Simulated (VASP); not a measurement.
A run of VASP 6.6.1 is set up as follows.

File INCAR:

```
ALGO = Fast
EDIFF = 1E-6
ENCUT = 500
GGA = PE
ISIF = 2
ISMEAR = 0
LASPH = T
LCHARG = F
LREAL = F
LWAVE = F
NBANDS = 12
NELM = 100
PREC = Accurate
SIGMA = 0.02
```

The input KPOINTS:

```
k-points
0
Gamma
  7 7 7
```

POSCAR

```
HRh
1.0
    0.0000000000      2.0124788818      2.0124788818
    2.0124788818      0.0000000000      2.0124788818
    2.0124788818      2.0124788818      0.0000000000
Rh H
1 1
Direct
    0.0000000000      0.0000000000      0.0000000000
    0.5000000000      0.5000000000      0.5000000000
```

Potentials or basis: VASP PAW PBE potentials, release 64 (Rh_GW, H_GW).

Run with:

```sh
$ cat potpaw_PBE.64/Rh_GW/POTCAR potpaw_PBE.64/H_GW/POTCAR > POTCAR
$ mpirun -np 1 vasp_std > vasp.out
```

Question: Predict the pressure.

Answer: 2.6 GPa.

Question: Estimate the band gap on the k mesh.

Answer: None (metal or under the smearing width).

Caveat: the k mesh is coarse (spacing up to 0.39 Å⁻¹), so the values aren't converged.

The PBE single point behind this (2 atoms in its input) took 8.6 s on one MPI rank of Intel Xeon Platinum 8488C (Sapphire Rapids). The host was shared with other jobs, which can slow a run.
